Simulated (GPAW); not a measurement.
The system is HfN.

```xyz
2
Lattice="0.0000 2.4548 2.4548 2.4548 0.0000 2.4548 2.4548 2.4548 0.0000" Properties=species:S:1:pos:R:3 pbc="T T T"
Hf    0.0000    0.0000    0.0000
N     1.2274    1.2274    1.2274
```

The cell comes from a database or a generator and needn't be the stable form of this composition.

| Item | Value |
| --- | --- |
| Program | GPAW 26.7.0 |
| Task | relaxation of cell and atoms |
| Functional | PBEsol |
| Dispersion | D3(BJ)+ATM |
| Potentials or basis | PAW data sets generated in the run's folder for this functional |
| Cutoff | 800 eV |
| Basis | pw |
| k mesh | 9 × 9 × 9 |
| Occupations | fermi-dirac, width 0.05 eV |
| Spin | no spin polarisation |

At the start: pressure -7.0 GPa; volume 14.79 Å³/atom.

**Question.** How do energy, volume and symmetry change on relaxing?

**Answer.** Over 3 steps the energy falls by 10.3 meV/atom and the volume is 14.26 Å³/atom (-3.6 %); space group F-43m (No. 216, to 0.05 Å).

The path:
```
step  energy change (eV)  largest force (eV/Å)  pressure (GPa)  volume (Å³)
   1              0.0000                0.0000           -7.03        29.59
   2             -0.0135                0.0000           -4.40        29.18
   3             -0.0206                0.0000            0.17        28.53
```

Final structure:
```
CELL_PARAMETERS angstrom
0.00000 2.42523 2.42523
2.42523 0.00000 2.42523
2.42523 2.42523 0.00000
ATOMIC_POSITIONS crystal
Hf 0.00000 0.00000 0.00000
N 0.25000 0.25000 0.25000
```

Caveat: the real-space grid changes only in steps as the cell moves; pairwise dispersion overbinds metals, which lowers pressure and volume.

Timing: the GPAW run behind this (2 atoms in its input) took 29 s of wall time on one thread of AMD EPYC 9R45 (Zen 5). The host was shared with other jobs.
